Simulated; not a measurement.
Mg$_{2}$Si: how strain makes field gradients

```xyz
3
Lattice="0.0000 3.1950 3.1950 3.1950 0.0000 3.1950 3.1950 3.1950 0.0000" Properties=species:S:1:pos:R:3 pbc="T T T"
Mg    1.5975    1.5975    1.5975
Mg    4.7925    4.7925    4.7925
Si    0.0000    0.0000    0.0000
```

Atom numbers follow the list: Mg1, Mg2, Si3.

The conventional cell has a = 6.390 Å, b = 6.390 Å, c = 6.390 Å, α = 90.00°, β = 90.00°, γ = 90.00°. Around Mg (atom 1) lie 4 Si at 2.77 Å. Si (atom 3) has 8 Mg at 2.77 Å as nearest neighbours.

The cell is COD entry 9009039, as deposited and not checked against the literature; nothing was relaxed. It differs from other determinations.

Computed with DFT, PBEsol, all-electron PAW with datasets made for the crystal, scalar-relativistic.

The runs use a Γ-centred 9×9×9 k mesh, Fermi–Dirac smearing of 0.05 eV, cutoff 140 eV (chosen by the program for this cell), no spin polarisation.

The strain is applied along the Cartesian axes of the cell as listed (the other components stay zero). Fractional coordinates are held (clamped ions).

The columns are Cartesian components of the electric field gradient at the nuclei, in 10²¹ V/m².

Only quantities that a quadratic follows smoothly over the whole series are listed; rougher ones are left out.

```tsv
εxx = εyy	Vzz at Si3
-0.0300	0.33
-0.0200	0.22
-0.0100	0.11
0.0000	0.00
0.0100	-0.11
0.0300	-0.32
```

Q: Fit the series and give the gradient–strain slopes.

A: Least-squares fits y = p0 + p1 x + p2 x² to the rows give Vzz at Si3: p1 = -10.9, p2 = 6. The slopes p1 are in 10²¹ V/m² per unit strain, for clamped ions.

Q: One run, at εxx = εyy = 0.0200, is withheld. Predict its row.

A: The fits give -0.22; the run gave -0.22.

Run times: 7 timed runs behind this (inputs of 3 atoms) needed 5.5 to 6.7 s of wall time each (median 5.7 s), on one thread of Arm Neoverse V1. Launch command: `dft run input.yaml --threads 1 --pin off --max-ram 6144MiB --backend cpu --events-out ev --progress --plain --runs-dir out`. The hosts were shared with other jobs. The program was a development build.
